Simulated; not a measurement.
**WO3 and a variant**

Base: an entry of the Crystallography Open Database (COD), ions relaxed with PBE at fixed cell.

```yaml
crystal:
  lattice:
    - [5.26100, 0.00000, 0.00000]
    - [0.00000, 5.12800, 0.00000]
    - [-0.27365, 0.00000, 7.64510]
  atoms:
    - { symbol: W, position: [0.25497, 0.26304, 0.28627] }
    - { symbol: W, position: [0.74503, 0.76304, 0.21373] }
    - { symbol: W, position: [0.74503, 0.73696, 0.71373] }
    - { symbol: W, position: [0.25497, 0.23696, 0.78627] }
    - { symbol: O, position: [0.95841, 0.04434, 0.20827] }
    - { symbol: O, position: [0.04159, 0.54434, 0.29173] }
    - { symbol: O, position: [0.04159, 0.95566, 0.79173] }
    - { symbol: O, position: [0.95841, 0.45566, 0.70827] }
    - { symbol: O, position: [0.44943, 0.95420, 0.20838] }
    - { symbol: O, position: [0.55057, 0.45420, 0.29162] }
    - { symbol: O, position: [0.55057, 0.04580, 0.79162] }
    - { symbol: O, position: [0.44943, 0.54580, 0.70838] }
    - { symbol: O, position: [0.25187, 0.33430, 0.00768] }
    - { symbol: O, position: [0.74813, 0.83430, 0.49232] }
    - { symbol: O, position: [0.74813, 0.66570, 0.99232] }
    - { symbol: O, position: [0.25187, 0.16570, 0.50768] }
```

Sites (sets of like atoms) are named by element and the number of their first atom in this list.

Computed with an electronic-structure code: DFT, PBE, plane waves and PAW (field gradients read without the response of the frozen cores, which leaves them typically 4 to 6 % off), scalar-relativistic, 420 eV cutoff, Γ-centred 4×4×3 k-points, Fermi–Dirac smearing 0.02 eV.

Gradients in 10²¹ V/m², for some of the sites:

| site | atoms | V_zz base | η base | V_zz variant | η variant |
| --- | --- | --- | --- | --- | --- |
| W1 | 1 | 14.25 | 0.36 | 7.20 | 0.40 |
| W2 | 2 | 14.25 | 0.36 | 15.17 | 0.35 |
| W3 | 3 | 14.25 | 0.36 | 14.32 | 0.36 |
| W4 | 4 | 14.25 | 0.36 | 16.28 | 0.33 |
| O5 | 5 | 4.01 | 0.41 | 4.06 | 0.39 |
| O6 | 6 | 4.01 | 0.41 | 5.25 | 0.48 |
| O7 | 7 | 4.01 | 0.41 | 4.03 | 0.44 |
| O9 | 9 | 4.48 | 0.12 | 4.42 | 0.18 |
| O10 | 10 | 4.48 | 0.12 | 5.33 | 0.36 |
| O12 | 12 | 4.48 | 0.12 | 4.51 | 0.11 |
| O13 | 13 | 2.67 | 0.18 | 2.14 | 0.25 |
| O14 | 14 | 2.67 | 0.18 | 2.66 | 0.17 |
| O15 | 15 | 2.67 | 0.18 | 2.65 | 0.21 |
| O16 | 16 | 2.67 | 0.18 | 1.60 | 0.44 |

Problem. Which change was made?
A. atom 1 (W) moved by 0.10 Å along (-0.004, -0.081, 0.058) Å
B. volume scaled by 1.02, ions at fixed fractional positions
C. volume scaled by 0.96, ions at fixed fractional positions
D. x and y stretched by 3 %, ions at fixed fractional positions

Solution. A. It leaves 16 symmetry-distinct sites where the base has 4, which no other option does. The largest change of V_zz is on W1, from 14.25 to 7.20. In per cent, |V_zz| changes by -49 to +14 on W, -40 to +31 on O (all sites that start above 0.5). Where |V_zz| stays above 0.1, η moves most on O16, from 0.18 to 0.44. The table leaves out 2 of the 16 sites, with |V_zz| up to 4.50; their tensors move by 0.07 at most along any direction. The statements above cover all sites.

Without spin–orbit coupling the gradients at and beside W can be off by some per cent, at some sites by more.
For the base: At this cell the principal stresses reach 5 GPa in size with PBE, which can matter for small gradients.
For the variant: At this cell the PBE pressure is 5 GPa (principal stresses up to 9 GPa in size), so with PBE the cell would grow if it were relaxed. With the atom moved the PBE pressure is 5 GPa. The atoms aren't relaxed after the move (largest force 5.0 eV/Å).

Time and hardware: 5 timed runs behind this (inputs of 16 atoms) took 15 to 55 s of wall time each (median 15 s), on one thread of AMD EPYC 9R14 (Zen 4). Launch command: `dft run input.yaml --threads 1 --pin off --max-ram 3072MiB --backend cpu --events-out ev --progress --plain --runs-dir out`. The hosts were shared with other jobs. The program was a development build.
